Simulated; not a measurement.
# HfTe2 (P-3m1): notebook

Aim: see how the results for HfTe2 move with the level of theory and the settings. Levels: LDA, PBE+D4. Tasks: band structure, single point, equation of state.

Program: an electronic-structure code. These are calculated values, not measurements. Logs are shortened: lines on timing, memory, paths and dates and some standing lists are left out, and cuts for length are marked.

## 1. The structure

It takes space group P-3m1 (No. 164, trigonal). The conventional cell has a = 3.992 Å, b = 3.992 Å, c = 7.032 Å, α = 90.00°, β = 90.00°, γ = 120.00°. Hf (site symmetry -3m) has 6 Te at 2.89 Å as nearest neighbours. Te (site symmetry 3m) has 3 Hf at 2.89 Å as nearest neighbours.

The cell is a database's computed one.

## 2. Band structure, LDA

input.yaml reads:

```yaml
crystal:
  lattice:
    - [3.9924001523, 0.0, 0.0]
    - [-1.9962000762, 3.457519954, 0.0]
    - [0.0, 0.0, 7.03236271]
  atoms:
    - { symbol: Hf, position: [0.0, 0.0, 0.0] }
    - { symbol: Te, position: [0.6666666667, 0.3333333333, 0.75269935] }
    - { symbol: Te, position: [0.3333333333, 0.6666666667, 0.24730065] }
hamiltonian:
  xc: lda
  pseudopotentials: { kind: paw }
kpoints:
  mp_grid: { grid: [8, 8, 4] }
  band_path:
    path:
      - [[0.0, 0.0, 0.0], [0.5, 0.0, 0.0], [0.3333333333, 0.3333333333, 0.0], [0.0, 0.0, 0.0], [0.0, 0.0, 0.5], [0.5, 0.0, 0.5], [0.3333333333, 0.3333333333, 0.5], [0.0, 0.0, 0.5]]
      - [[0.5, 0.0, 0.5], [0.5, 0.0, 0.0]]
      - [[0.3333333333, 0.3333333333, 0.0], [0.3333333333, 0.3333333333, 0.5]]
    npoints: 14
scf:
  occupations: { method: fermi_dirac, width: 0.05 }
  n_extra_bands: 7
output:
  forces: true
  stress: true
  eigenvalues: true
  fatbands: true
```

Potentials or basis: built-in PAW.

Started as:

```sh
dft run input.yaml --threads 2 --pin off --max-ram 5120MiB --backend cpu --events-out ev --progress --plain --runs-dir out
```

Standard output:

```text
Warning: RAYON_NUM_THREADS=2 ignored (pool sized by the plan → 2); use --threads N
scf.n_extra_bands = 7 over 29 filled bands (N_el = 58.0): the run solves 36 bands
Engine: dft, aarch64-unknown-linux-gnu
Pseudopotentials: kind: paw
Pseudopotential: Hf, paw, valence charge 26, recommended cutoff 420 eV (normal), Hf.paw
Pseudopotential: Te, paw, valence charge 16, recommended cutoff 420 eV (normal), Te.paw
Functional definition: SPW92
  exchange = slater_x
  correlation = pw_c
Crystal: 3 atoms, lattice volume = 97.073 Å³
Basis set: ecut = 420 eV, 1943 PW (Γ)
Bands: 36, of which v1, the nominal top of the filled ones, is band 29 counted from 1 (28 counted from 0)
Symmetry: 12 space group operations
Space group: P-3m1 (ITA 164), of the structure as read, at distance tolerance 4.6e-5 Å
k-points: 35 of 256
Non-local potential: Hf, projectors of the file, l = 0: 3, l = 1: 2, l = 2: 2, l = 3: 3
Non-local potential: Te, projectors of the file, l = 0: 2, l = 1: 2, l = 2: 2, l = 3: 2
PAW form: soft (Blöchl's): semilocal exchange-correlation on the pseudo side does not see the compensation charge
PAW frozen core: Hf, regenerated for the run's functional, and the local potential with it (the file was generated under x = pbe(κ = 0.804, μ = 0.2195149727645171), c = pbe(β = 0.06672455060314922))
PAW frozen core: Te, regenerated for the run's functional, and the local potential with it (the file was generated under x = pbe(κ = 0.804, μ = 0.2195149727645171), c = pbe(β = 0.06672455060314922))
PAW one-centre angular grid: Hf, 590 points (default); XC on 64 Gauss nodes
PAW one-centre angular grid: Te, 590 points (default); XC on 64 Gauss nodes
Initial density: superposition of atomic densities (neutral atoms: chi_scale 0, normalization atom), corrected by the library's trained network
Initial wavefunctions: pseudopotential atomic-orbital guess
Functional: x = slater, c = lda
SCF iter   1: F=—  HF=-29133.554467 eV  |F-HF|=—  |Δ(HF+E_count)|=         —  Δρ=4.59e-3  dr2=1.87e-2  ethr=1.77e-3  ⟨swp⟩=6.3  Hψ=4985  notcnv=0  defer=1
preconditioner: auto → LDOS  [insulator: Δε(μ)=0.121 eV  Ē_g=11.852 eV  σ=0.050 eV  W_gap=0.52  n_scr=22 (ndim 8)  ℏωp=20.6 eV  f_vac=0.110  D(μ)=0.85/eV (n_scr^D=2)  ε∞_Penn≈4.0  β→1.0]
SCF iter   2: F=—  HF=-29133.553678 eV  |F-HF|=—  |Δ(HF+E_count)|=   7.90e-4  Δρ=2.22e-3  dr2=1.34e-2  ethr=3.22e-5  ⟨swp⟩=2.7  Hψ=2752  notcnv=0  defer=52
SCF iter   3: F=—  HF=-29133.550539 eV  |F-HF|=—  |Δ(HF+E_count)|=   3.14e-3  Δρ=8.97e-4  dr2=2.96e-3  ethr=2.32e-5  ⟨swp⟩=2.0  Hψ=2377  notcnv=0  defer=52
SCF iter   4: F=—  HF=-29133.549977 eV  |F-HF|=—  |Δ(HF+E_count)|=   5.62e-4  Δρ=2.77e-4  dr2=1.59e-4  ethr=5.10e-6  ⟨swp⟩=2.0  Hψ=1648  notcnv=0  defer=52
SCF iter   5: F=—  HF=-29133.549933 eV  |F-HF|=—  |Δ(HF+E_count)|=   4.38e-5  Δρ=5.45e-5  dr2=4.38e-6  ethr=2.74e-7  ⟨swp⟩=2.0  Hψ=2183  notcnv=0  defer=52
SCF iter   6: F=—  HF=-29133.549933 eV  |F-HF|=—  |Δ(HF+E_count)|=   1.45e-7  Δρ=1.62e-5  dr2=1.88e-7  ethr=7.56e-9  ⟨swp⟩=2.0  Hψ=2152  notcnv=0  defer=52
SCF iter   7: F=-29133.549933 eV  HF=-29133.549933 eV  |F-HF|=3.98e-8  |Δ(HF+E_count)|=   4.09e-9  Δρ=4.56e-6  dr2=2.76e-8  ethr=1.72e-10  ⟨swp⟩=9.4  Hψ=5370  notcnv=0
SCF 1 converged in 7 iterations: F = -29133.549933 eV  dr2 = 2.76e-8
NSCF: frozen V_eff on 129 k-points
SCF converged after 7 iterations
Free energy (F): -29133.549933 eV
Harris-Foulkes:  -29133.549933 eV  (|F-HF|=3.98e-8)
Internal energy: -29133.543590 eV  (E = F + TS)
E sigma→0 (E₀):  -29133.546761 eV
Entropy (-TS):   -0.006343 eV (-2.114 meV/atom)
Fermi energy:    9.828408 eV
--- Per-component energies (eV) ---
  E_band       = -724.276114
  E_kinetic    = 783.826868
  E_local      = -10715.738938  (includes V_loc(G=0)·N_el)
  E_nonlocal   = -1842.145666
  E_hartree    = 5436.165918
  E_xc         = -543.750766
  E_vxc        = -474.447775  (∫ρ·V_xc dr)
  E_paw        = -15704.986940  (= ΣΔE_a)
  E_vpaw       = 651.903493  (= ΣTr[D̂ρ^β])
  E_aug_tail   = -0.000381  (compensation charges beyond the density's cutoff)
  E_ewald      = -6550.728250
  E_core_change = 3.814565  (= ΣΔE_core)
  E_smearing   = -0.006343  (= −TS)
  E_closure    = 0.000000  (closes the sum)
  Σ components = -29133.549933   (vs F -29133.549933, Δ=0.00e0)
--- Forces (eV/Å), atoms counted from 1 ---
  atom   1  Hf     0.00000000    -0.00000000     0.00000000
  atom   2  Te     0.00000000     0.00000000     0.21548350
  atom   3  Te     0.00000000    -0.00000000    -0.21548350
  max |Σ_I F_I| component: 5.55e-17 eV/Å
--- Stress (GPa, compression-positive) ---
       -4.062088      -0.000000      -0.000000
       -0.000000      -4.062088       0.000000
       -0.000000       0.000000      -2.951165
  P = ⅓ Tr σ = -3.6918 GPa (-36.918 kbar)
--- Band table (eV; the first three rows and the last of 35) ---
  k-point 0: bands = ["-53.0487", "-26.4245", "-26.4245", "-26.4209", "-26.4209", "-26.4034", "-26.4034", "-26.4023", "-26.4023", "-26.3936", "-26.3927", "-21.6619", "-21.6537", "-21.6537", "-3.0983", "-3.0774", "-3.0750", "-3.0626", "-3.0626", "-3.0566", "-3.0566", "-2.2521", "-0.9735", "4.9153", "7.6761", "7.6761", "9.6602", "10.1818", "10.1818", "10.6535", "10.6819", "10.6819", "13.7844", "13.8244", "13.8244", "14.2344"]
  k-point 1: bands = ["-53.0487", "-26.4247", "-26.4247", "-26.4207", "-26.4207", "-26.4033", "-26.4033", "-26.4023", "-26.4023", "-26.3935", "-26.3928", "-21.6619", "-21.6537", "-21.6537", "-3.0985", "-3.0778", "-3.0750", "-3.0626", "-3.0626", "-3.0566", "-3.0566", "-2.1710", "-1.1169", "5.3172", "7.6932", "7.6932", "8.6127", "10.1148", "10.1148", "10.6753", "10.6753", "11.0005", "13.9791", "13.9791", "14.3101", "14.6869"]
  k-point 2: bands = ["-53.0487", "-26.4249", "-26.4249", "-26.4205", "-26.4205", "-26.4032", "-26.4032", "-26.4024", "-26.4024", "-26.3932", "-26.3931", "-21.6619", "-21.6537", "-21.6537", "-3.0987", "-3.0781", "-3.0750", "-3.0626", "-3.0626", "-3.0566", "-3.0566", "-2.0653", "-1.2816", "5.9258", "7.6447", "7.7108", "7.7108", "10.0500", "10.0500", "10.6684", "10.6684", "11.1172", "14.1442", "14.1442", "14.4596", "15.7635"]
  k-point 34: bands = ["-53.0472", "-26.4242", "-26.4207", "-26.4195", "-26.4187", "-26.4041", "-26.4040", "-26.4028", "-26.4023", "-26.3905", "-26.3903", "-21.7092", "-21.6900", "-21.6391", "-3.0893", "-3.0847", "-3.0667", "-3.0651", "-3.0640", "-3.0598", "-3.0569", "-0.7640", "-0.6588", "5.4224", "6.0946", "6.5183", "7.2081", "7.7793", "8.0248", "10.9738", "11.7152", "11.8396", "13.5585", "14.4527", "15.2168", "15.3411"]
```

It took 11 s on 2 threads of Arm Neoverse V2, shared host; peak memory 0.46 GiB.

Results:

```yaml
Free_energy: -29133.5499 eV
Pressure: -3.7 GPa
Largest_force: 0.215 eV/Å
Band_gap_on_the_k_mesh: none (metal or under the smearing width)
```

Forces in eV/Å, atoms in the order of the input:
```
Hf   0.000  0.000  0.000
Te   0.000  0.000  0.215
Te   0.000  0.000 -0.215
```

Levels at the corners of the path, in eV from the Fermi level:
| point | band 25 | band 26 | band 27 | band 28 | band 29 | band 30 | band 31 | band 32 | band 33 | band 34 |
| --- | --- | --- | --- | --- | --- | --- | --- | --- | --- | --- |
| Γ | -2.15 | -2.15 | -0.17 | 0.35 | 0.35 | 0.83 | 0.85 | 0.85 | 3.96 | 4.00 |
| M | -3.38 | -2.57 | -2.28 | -2.16 | -1.21 | 0.11 | 2.27 | 2.27 | 3.35 | 4.60 |
| K | -3.55 | -3.55 | -2.30 | -2.30 | -2.22 | 1.34 | 2.27 | 2.27 | 3.47 | 3.47 |
| Γ | -2.15 | -2.15 | -0.17 | 0.35 | 0.35 | 0.83 | 0.85 | 0.85 | 3.96 | 4.00 |
| A | -2.18 | -2.12 | -2.12 | 0.22 | 0.22 | 0.84 | 0.84 | 1.29 | 4.32 | 4.32 |
| L | -3.85 | -2.54 | -2.29 | -1.27 | -0.98 | -0.08 | 2.27 | 2.28 | 3.70 | 3.91 |
| H | -3.73 | -3.73 | -2.67 | -1.96 | -1.96 | 1.43 | 1.79 | 1.79 | 4.22 | 4.22 |
| A | -2.18 | -2.12 | -2.12 | 0.22 | 0.22 | 0.84 | 0.84 | 1.29 | 4.32 | 4.32 |
| L | -3.85 | -2.54 | -2.29 | -1.27 | -0.98 | -0.08 | 2.27 | 2.28 | 3.70 | 3.91 |
| M | -3.38 | -2.57 | -2.28 | -2.16 | -1.21 | 0.11 | 2.27 | 2.27 | 3.35 | 4.60 |
| K | -3.55 | -3.55 | -2.30 | -2.30 | -2.22 | 1.34 | 2.27 | 2.27 | 3.47 | 3.47 |
| H | -3.73 | -3.73 | -2.67 | -1.96 | -1.96 | 1.43 | 1.79 | 1.79 | 4.22 | 4.22 |

Caveat: spin-orbit coupling is left out, which moves the levels of the heavy elements; the PAW data sets come from PBE, with cores solved anew for the run's functional, which leaves a small shift of forces and pressure.

## 3. Single point, PBE+D4, 30.42 Å³/atom (volume scaled by 0.94)

input.yaml reads:

```yaml
crystal:
  lattice:
    - [3.9108997296, 0.0, 0.0]
    - [-1.9554498649, 3.3869385175, 0.0]
    - [0.0, 0.0, 6.8888048222]
  atoms:
    - { symbol: Hf, position: [0.0, 0.0, 0.0] }
    - { symbol: Te, position: [0.6666666667, 0.3333333333, 0.75269935] }
    - { symbol: Te, position: [0.3333333333, 0.6666666667, 0.24730065] }
hamiltonian:
  xc: pbe
  pseudopotentials: { kind: paw }
  dispersion: d4
kpoints:
  mp_grid: { grid: [8, 8, 4] }
scf:
  occupations: { method: fermi_dirac, width: 0.05 }
output:
  forces: true
  stress: true
  eigenvalues: true
```

Potentials or basis: built-in PAW.

Started as:

```sh
dft run input.yaml --threads 2 --pin off --max-ram 5120MiB --backend cpu --events-out ev --progress --plain --runs-dir out
```

It took 2.6 s on 2 threads of Arm Neoverse V2, shared host; peak memory 0.41 GiB.

Results (log left out):

```yaml
Free_energy: -29684.8000 eV
Pressure: 3.0 GPa
Largest_force: 0.922 eV/Å
Band_gap_on_the_k_mesh: none (metal or under the smearing width)
```

## 4. Single point, PBE+D4, 31.06 Å³/atom (volume scaled by 0.96)

Edit input.yaml of step 3 so:

```diff
@@ -2,5 +2,5 @@
   lattice:
-    - [3.9108997296, 0.0, 0.0]
-    - [-1.9554498649, 3.3869385175, 0.0]
-    - [0.0, 0.0, 6.8888048222]
+    - [3.9384421845, 0.0, 0.0]
+    - [-1.9692210923, 3.4107909831, 0.0]
+    - [0.0, 0.0, 6.9373191306]
   atoms:
@@ -21 +21,5 @@
   eigenvalues: true
+  write_density: true
+  write_potential: true
+  elf: true
+  volumetric_format: npy
```

Started as:

```sh
dft run input.yaml --threads 2 --pin off --max-ram 5120MiB --backend cpu --events-out ev --progress --plain --runs-dir out
```

It took 3.6 s on 2 threads of Arm Neoverse V2, shared host; peak memory 0.41 GiB.

Results (log left out):

* Free energy: -29684.8267 eV
* Pressure: 1.5 GPa
* Largest force: 0.672 eV/Å
* Band gap on the k mesh: none (metal or under the smearing width)

## 5. Single point, PBE+D4, 31.71 Å³/atom (volume scaled by 0.98)

Edit input.yaml of step 4 so:

```diff
@@ -2,5 +2,5 @@
   lattice:
-    - [3.9384421845, 0.0, 0.0]
-    - [-1.9692210923, 3.4107909831, 0.0]
-    - [0.0, 0.0, 6.9373191306]
+    - [3.965604713, 0.0, 0.0]
+    - [-1.9828023566, 3.4343144229, 0.0]
+    - [0.0, 0.0, 6.9851642227]
   atoms:
@@ -21,5 +21 @@
   eigenvalues: true
-  write_density: true
-  write_potential: true
-  elf: true
-  volumetric_format: npy
```

Started as:

```sh
dft run input.yaml --threads 2 --pin off --max-ram 5120MiB --backend cpu --events-out ev --progress --plain --runs-dir out
```

It took 3 s on 2 threads of Arm Neoverse V2, shared host; peak memory 0.41 GiB.

Results (log left out):

| Quantity | Value |
| --- | --- |
| Free energy | -29684.8362 eV |
| Pressure | 0.1 GPa |
| Largest force | 0.439 eV/Å |
| Band gap on the k mesh | none (metal or under the smearing width) |

## 6. Single point, PBE+D4, 32.36 Å³/atom

Edit input.yaml of step 5 so:

```diff
@@ -2,5 +2,5 @@
   lattice:
-    - [3.965604713, 0.0, 0.0]
-    - [-1.9828023566, 3.4343144229, 0.0]
-    - [0.0, 0.0, 6.9851642227]
+    - [3.9924001523, 0.0, 0.0]
+    - [-1.9962000762, 3.457519954, 0.0]
+    - [0.0, 0.0, 7.03236271]
   atoms:
```

Potentials or basis: built-in PAW.

Started as:

```sh
dft run input.yaml --threads 2 --pin off --max-ram 5120MiB --backend cpu --events-out ev --progress --plain --runs-dir out
```

It took 2.8 s on 2 threads of Arm Neoverse V2, shared host; peak memory 0.41 GiB.

The run converged. Its results:

| Property | Result |
| --- | --- |
| Free energy | -29684.8303 eV |
| Pressure | -1.1 GPa |
| Largest force | 0.222 eV/Å |
| Band gap on the k mesh | none (metal or under the smearing width) |

## 7. Single point, PBE+D4, 33.00 Å³/atom (volume scaled by 1.02)

Edit input.yaml of step 6 so:

```diff
@@ -2,5 +2,5 @@
   lattice:
-    - [3.9924001523, 0.0, 0.0]
-    - [-1.9962000762, 3.457519954, 0.0]
-    - [0.0, 0.0, 7.03236271]
+    - [4.018840659, 0.0, 0.0]
+    - [-2.0094203295, 3.4804181045, 0.0]
+    - [0.0, 0.0, 7.0789360057]
   atoms:
```

Started as:

```sh
dft run input.yaml --threads 2 --pin off --max-ram 5120MiB --backend cpu --events-out ev --progress --plain --runs-dir out
```

Run time: 2.9 s. Hardware: 2 threads of Arm Neoverse V2, shared host; peak memory 0.41 GiB.

The run converged. Its results:

```yaml
Free_energy: -29684.8103 eV
Pressure: -2.2 GPa
Largest_force: 0.019 eV/Å
Band_gap_on_the_k_mesh: none (metal or under the smearing width)
```

## 8. Single point, PBE+D4, 33.65 Å³/atom (volume scaled by 1.04)

Edit input.yaml of step 7 so:

```diff
@@ -2,5 +2,5 @@
   lattice:
-    - [4.018840659, 0.0, 0.0]
-    - [-2.0094203295, 3.4804181045, 0.0]
-    - [0.0, 0.0, 7.0789360057]
+    - [4.0449377581, 0.0, 0.0]
+    - [-2.0224688791, 3.5030188553, 0.0]
+    - [0.0, 0.0, 7.1249044107]
   atoms:
```

Started as:

```sh
dft run input.yaml --threads 2 --pin off --max-ram 5120MiB --backend cpu --events-out ev --progress --plain --runs-dir out
```

Run time: 2.9 s. Hardware: 2 threads of Arm Neoverse V2, shared host; peak memory 0.42 GiB.

Results (log left out):

```yaml
Free_energy: -29684.7777 eV
Pressure: -3.2 GPa
Largest_force: 0.170 eV/Å
Band_gap_on_the_k_mesh: none (metal or under the smearing width)
```

## 9. Single point, PBE+D4, 34.30 Å³/atom (volume scaled by 1.06)

Edit input.yaml of step 8 so:

```diff
@@ -2,5 +2,5 @@
   lattice:
-    - [4.0449377581, 0.0, 0.0]
-    - [-2.0224688791, 3.5030188553, 0.0]
-    - [0.0, 0.0, 7.1249044107]
+    - [4.0707023875, 0.0, 0.0]
+    - [-2.0353511938, 3.5253316789, 0.0]
+    - [0.0, 0.0, 7.170287191]
   atoms:
```

Potentials or basis: built-in PAW.

Started as:

```sh
dft run input.yaml --threads 2 --pin off --max-ram 5120MiB --backend cpu --events-out ev --progress --plain --runs-dir out
```

Run time: 3.1 s. Hardware: 2 threads of Arm Neoverse V2, shared host; peak memory 0.42 GiB.

It converged, with:

| Quantity | Value |
| --- | --- |
| Free energy | -29684.7338 eV |
| Pressure | -4.1 GPa |
| Largest force | 0.348 eV/Å |
| Band gap on the k mesh | none (metal or under the smearing width) |

## 10. Equation of state, PBE+D4

Potentials or basis: built-in PAW.

This step only gathers the single runs of the series.

What came out:

| Property | Result |
| --- | --- |
| Equilibrium volume | 31.77 Å³/atom |
| Bulk modulus at fixed shape and positions | 62 GPa |
| Pressure derivative of the bulk modulus | 4.1 |

Energy against volume, from the lowest point:
```tsv
volume (Å³/atom)	energy (meV/atom)
30.416	12.06
31.063	3.18
31.711	0.00
32.358	1.99
33.005	8.65
33.652	19.52
34.299	34.16
```

Caveat: the cell was scaled at fixed shape and fractional positions, which overstates the stiffness of a crystal with free parameters, most of all of layers and chains. The run has no spin-orbit coupling, so splittings on Hf, Te are missing.
